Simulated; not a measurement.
## Sr3ScB3O9: Quadrupolar parameters

The cell is a structure deposited in the COD, its atoms then relaxed with PBE in this cell.

```cif
data_Sr3ScB3O9
_symmetry_space_group_name_H-M 'R-3:H'
_symmetry_Int_Tables_number 148
_cell_length_a 12.1350
_cell_length_b 12.1350
_cell_length_c 9.1840
_cell_angle_alpha 90.000
_cell_angle_beta 90.000
_cell_angle_gamma 120.000
loop_
_atom_site_label
_atom_site_type_symbol
_atom_site_symmetry_multiplicity
_atom_site_Wyckoff_symbol
_atom_site_fract_x
_atom_site_fract_y
_atom_site_fract_z
Sr Sr 18 f 0.7070 0.8038 0.6419
Sc7 Sc 3 b 0.0000 0.0000 0.5000
Sc8 Sc 3 a 0.0000 0.0000 0.0000
B B 18 f 0.1936 0.1370 0.7667
O15 O 18 f 0.4889 0.7009 0.5277
O21 O 18 f 0.6718 0.5984 0.5189
O27 O 18 f 0.0528 0.1652 0.3807
```

One atom of each set is listed; the run and its k-mesh use a cell of 32 atoms with edges of 7.65, 7.65, 7.65 Å.

Computed with an electronic-structure code: DFT, PBE, plane waves and PAW, scalar-relativistic, 420 eV cutoff, Γ-centred 3×3×3 k-points, Fermi–Dirac smearing 0.02 eV.

Conventions: |V_zz| ≥ |V_yy| ≥ |V_xx|, η = (V_xx − V_yy)/V_zz, C_Q = eQV_zz/h.

⁸⁷Sr: I = 9/2, Q = 305.0 mb; Sc-45: I = 7/2, Q = -220.0 mb; ¹¹B: I = 3/2, Q = 40.59 mb; ¹⁷O: I = 5/2, Q = -25.58 mb. Quadrupole moments are those of Pyykkö's year-2017 table.

```tsv
site	atoms	first shell	V_xx, V_yy, V_zz (10²¹ V/m²)	η	C_Q (MHz)
Sr	6	9 O at 2.50–2.85 Å	1.08, 3.33, -4.41	0.51	-32.5
Sc7	1	6 O at 2.08 Å	-0.67, -0.67, 1.33	0.00	-7.10
Sc8	1	6 O at 2.14 Å	0.54, 0.54, -1.09	0.00	5.78
B	6	3 O at 1.37–1.39 Å	-1.06, -1.50, 2.56	0.17	2.51
O15	6	1 B at 1.39 Å, 1 Sc at 2.14 Å, angle 114°; also 2 Sr at 2.52–2.76 Å	0.71, 5.12, -5.83	0.76	3.61
O21	6	1 B at 1.37 Å; also 4 Sr at 2.50–2.85 Å	1.70, 4.50, -6.20	0.45	3.83
O27	6	1 B at 1.39 Å, 1 Sc at 2.08 Å, angle 135°; also 3 Sr at 2.71–2.76 Å	0.57, 5.01, -5.58	0.80	3.45
```

An axis of threefold or higher order runs through Sc7 and Sc8, so V_zz lies along it and η is zero. At B V_zz stands upright on the plane through its three neighbours (within 1°).

Without spin–orbit coupling (the program notes it for Sr) the gradients can shift by some per cent, and by up to a factor of two, as the program warns.

Run time: the run behind this (32 atoms in its input) took 2.6 min on one thread of Arm Neoverse V1, with a peak memory of 0.83 GiB. The command was `dft run input.yaml --threads 1 --pin off --max-ram 3072MiB --backend cpu --events-out ev --progress --plain --runs-dir out`. The host was shared, and the program was a development build.
